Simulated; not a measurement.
## Debugging a calculation of Mn3Al

Someone meant to compute Mn3Al with r2SCAN, plane waves and PAW and wrote this input.

```yaml
crystal:
  lattice:
    - [0.0, 2.858028, 2.858028]
    - [2.858028, 0.0, 2.858028]
    - [2.858028, 2.858028, 0.0]
  atoms:
    - { symbol: Mn, position: [0.75, 0.75, 0.75], spin: 3.23 }
    - { symbol: Mn, position: [0.25, 0.25, 0.25], spin: 3.23 }
    - { symbol: Mn, position: [0.0, 0.0, 0.0], spin: 0.24 }
    - { symbol: Al, position: [0.5, 0.5, 0.5] }
basis:
  ecutwfc: 500
kpoints:
  mp_grid: { grid: [12, 12, 12] }
hamiltonian:
  xc: r2scan
scf:
  occupations: { method: gaussian, width: 0.1 }
  max_iter: 2
output:
  forces: true
  stress: true
  eigenvalues: true
  populations: true
magnetization:
  spin_polarized: true
```

Command:

```bash
dft run input.yaml --threads 1 --pin off --max-ram 2560MiB --backend cpu --events-out ev --progress --plain --runs-dir out
```

From the log (HF is the Harris–Foulkes energy, dr2 the density residual in eV):

```text
Pseudopotential: Mn, paw, valence charge 15, recommended cutoff 500 eV (meta_gga)
Pseudopotential: Al, paw, valence charge 3, recommended cutoff 500 eV (meta_gga)
Crystal: 4 atoms, lattice volume = 46.691 Å³
Basis set: ecut = 500 eV, 1243 PW (Γ), exchange–correlation on 120×120×120 points (64 copies of the dense FFT grid, shifted against one another)
Bands: 33, of which v1, the nominal top of the filled ones, is band 24 counted from 1 (23 counted from 0)
Symmetry: 48 space group operations
Space group: Fm-3m (ITA 225), of the structure as read, at distance tolerance 3.6e-5 Å
k-points: 72 of 1728
PAW frozen core: Mn, regenerated for the run's functional (the file was generated under x = pbe(κ = 0.804, μ = 0.2195), c = pbe(β = 0.0667))
PAW frozen core: Al, regenerated for the run's functional (the file was generated under x = pbe(κ = 0.804, μ = 0.2195), c = pbe(β = 0.0667))
Initial density: superposition of atomic densities
Starting moments: Σ|m| = 6.7 μB on 3 of 4 sites
SCF iter   1: HF=-12251.919556 eV  Δρ=6.95e-2 (↑6.95e-2 ↓6.22e-2) dr2=5.77e0  dr2_τ=2.26e-2  dr2_m=1.29e-1  M=5.838 μB ∫|m|=6.286 μB
spin=Collinear: Kerker preconditioning applied to the charge; magnetization (m = ρ↑ − ρ↓) channel mixes plain (no charge-response kernel on spin).
SCF iter   2: HF=-12250.276402 eV  Δρ=2.98e-2 (↑2.08e-2 ↓2.98e-2) dr2=4.50e-1  dr2_τ=2.01e-2  dr2_m=1.78e-1  M=5.952 μB ∫|m|=6.828 μB  κ⁻¹=1.0e0(r=1)
Error: did not converge after 2 iterations: dr2 = 4.50e-1 (threshold 1.00e-7), under the density mixer `broyden`, which `scf.mixing.algorithm: auto` chose by the deck's other keys (type `scf.mixing.algorithm: broyden` to keep it); raise `scf.max_iter`, which need not help a stalled SCF …
```

Question: Which fault does the input hold?
A. No spin polarisation on a magnet
B. Too few SCF iterations allowed
C. Lattice vectors converted from bohr twice
D. A Hubbard U on a species that isn't in the cell
E. Plain mixing at a large step in a long cell

Answer: B. The limit came before the density residual met its threshold. The cure is a higher or no limit.

Mended input, as a difference (which also takes the starting moments of the reference run):

```diff
 crystal:
   atoms:
-    - { symbol: Mn, position: [0.0, 0.0, 0.0], spin: 0.24 }
+    - { symbol: Mn, position: [0.0, 0.0, 0.0], spin: 0.23 }
 scf:
-  max_iter: 2
```

The mended run converges, with site moments (μB) Mn +2.93 (×2), Mn +0.22, Al -0.08, no gap.

The mended run took 91 s on 1 thread of Intel(R) Xeon(R) 6975P-C (Granite Rapids), on a shared host, peak memory 1.1 GiB.